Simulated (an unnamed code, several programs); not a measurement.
ZnGa2S4 (I-4) from a database of computed structures, relaxed with r2SCAN in the unnamed code (plane waves, PAW): the symmetry is I-4 (No. 82, tetragonal); conventional cell a = 5.313 Å, c = 10.394 Å, 20.95 Å³ an atom. Around Zn lie 4 S at 2.34 Å; around Ga lie 4 S at 2.28 Å; around Ga lie 4 S at 2.29 Å; around S lie 2 Ga at 2.28–2.29 Å and 1 Zn at 2.34 Å. The cell was then scaled with its shape and fractional coordinates held, which makes it stiffer than a relaxed compression. No spin polarisation and no zero-point or thermal motion.

```tsv
V (Å³/atom)	E (meV/atom)
19.696	20.65
20.324	4.87
20.953	0.00
22.210	16.70
```

Q: Pass a cubic E = c₀ + c₁u + c₂u² + c₃u³, with u = V − 20.796 Å³, through these points.

A: c₀ = 0.28, c₁ = -3.676, c₂ = 12.322, c₃ = -1.0664 (meV and Å³).

Q: Where is the minimum, and what bulk modulus follows?

A: dE/du = 0 at u = +0.152, so V₀ = 20.95 Å³. B = V₀ d²E/dV² = 20.95 × (2c₂ + 6c₃u) = 20.95 × 23.669 = 496 meV/Å³, and 1 meV/Å³ is 0.16022 GPa: 79 GPa. A third-order Birch-Murnaghan fit to all five points gives 20.95 Å³ and 79 GPa.

Q: Predict the energy and the pressure at the withheld volume, 21.581 Å³.

A: With u = +0.785: E ≈ 4.47 meV and P = −dE/dV ≈ -2.19 GPa. The run gives 4.41 meV and, from its stress, -2.18 GPa.

Timing: 5 of the runs behind this (r2SCAN single point; inputs of 7 atoms) needed 23 to 25 s of wall time each (median 24 s), on 2 threads of Arm Neoverse V1. Launch command: `dft run input.yaml --threads 2 --pin off --max-ram 3686MiB --backend cpu --events-out ev --progress --plain --runs-dir out`. The hosts were shared, and the unnamed code was a development build.
